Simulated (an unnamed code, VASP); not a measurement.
**MgF2 (Sellaite) in VASP and in the unnamed code**

```
CELL_PARAMETERS angstrom
4.62500 0.00000 0.00000
0.00000 4.62500 0.00000
0.00000 0.00000 3.05200
ATOMIC_POSITIONS crystal
Mg 0.00000 0.00000 0.00000
Mg 0.50000 0.50000 0.50000
F 0.30300 0.30300 0.00000
F 0.19700 0.80300 0.50000
F 0.69700 0.69700 0.00000
F 0.80300 0.19700 0.50000
```

Alike in both runs: task relaxation of cell and atoms; functional LDA; k mesh 6 × 6 × 8; occupations gaussian, width 0.02 eV; no spin polarisation.

```csv
,VASP,unnamed code
version,VASP 6.6.1,unnamed code
potentials or method,"VASP PAW LDA potentials, release 64 (Mg, F)","scalar-relativistic, plane waves, PAW"
plane-wave cutoff (eV),600,420
valence electrons in the cell,32,48
```

|  | VASP | unnamed code | unnamed code less VASP |
| --- | --- | --- | --- |
| gap on the k mesh at the Fermi level, each at its own relaxed structure (eV) | 7.19 | 7.09 | -0.097 |
| relaxed volume (Å³/atom) | 10.23 | 10.42 | +0.191 |
| relaxed cell length with the largest relative difference (Å) | 4.524 | 4.556 | +0.0320 |
| energy change over the relaxation (meV/atom) | -14 | -7 | +7.1 |

The two sets of potentials don't hold the same shells in valence.

A k mesh can miss the band edges. Zero-point motion and thermal expansion aren't in these numbers. LDA usually gives volumes a few per cent too small.

Run times:

- unnamed code: 43 s of wall time on 4 threads (processor not recorded), started by `dft run input.yaml --threads 4 --pin off --max-ram 10240MiB --backend cpu --events-out ev --progress --plain --runs-dir out`.

Each run was timed once on a shared host, so it is rough. The unnamed code's time covers its whole relaxation, of 8 steps. The unnamed code was a development build. These times show the scale of the cost.
